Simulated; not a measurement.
The system is FeSb.

```
Sb Fe
1.0
     4.06000    0.00000    0.00000
    -2.03000    3.51606    0.00000
     0.00000    0.00000    5.13000
Sb Fe
2 2
Direct
  0.66667 0.33333 0.75000
  0.33333 0.66667 0.25000
  0.00000 0.00000 0.50000
  0.00000 0.00000 0.00000
```

Base run:

| Item | Value |
| --- | --- |
| Program | unnamed code |
| Functional | PBE |
| Potentials or basis | built-in PAW |
| Cutoff | 420 eV (not typed: the program's choice for these potentials) |
| k mesh | 8 × 8 × 5 |
| Occupations | gaussian, width 0.011 eV |
| Spin | collinear spin, ferromagnetic start |
| Starting moments | [0.0, 0.0, 3.0, 3.0] μB |

Its results: band gap on the k mesh none (metal or under the smearing width); pressure -3.7 GPa; net moment 3.10 μB per cell; site moments Sb -0.07; Fe +1.67 μB.

**Question.** The run is repeated on the same cell with these changes: occupations from gaussian, width 0.011 eV to fermi-dirac, width 0.05 eV. What comes out?

**Answer.** Band gap on the k mesh none (metal or under the smearing width); pressure -3.9 GPa; net moment 2.97 μB per cell; site moments Sb -0.07; Fe +1.61 μB.

Caveats: only a ferromagnetic start was run, and an antiferromagnetic order may lie lower in energy; spin-orbit coupling is left out, which moves the levels of the heavy elements (some runs).

Wall times with 4 atoms in the input: PBE single point, 5.1 s; PBE band structure, 8.6 s. They ran on 2 threads of Intel Xeon 6975P-C (Granite Rapids). Launch command: `dft run input.yaml --threads 2 --pin off --max-ram 5632MiB --backend cpu --events-out ev --progress --plain --runs-dir out`. Each time covers all that its run computed. The hosts were shared, so the times are rough. The program was a development build.
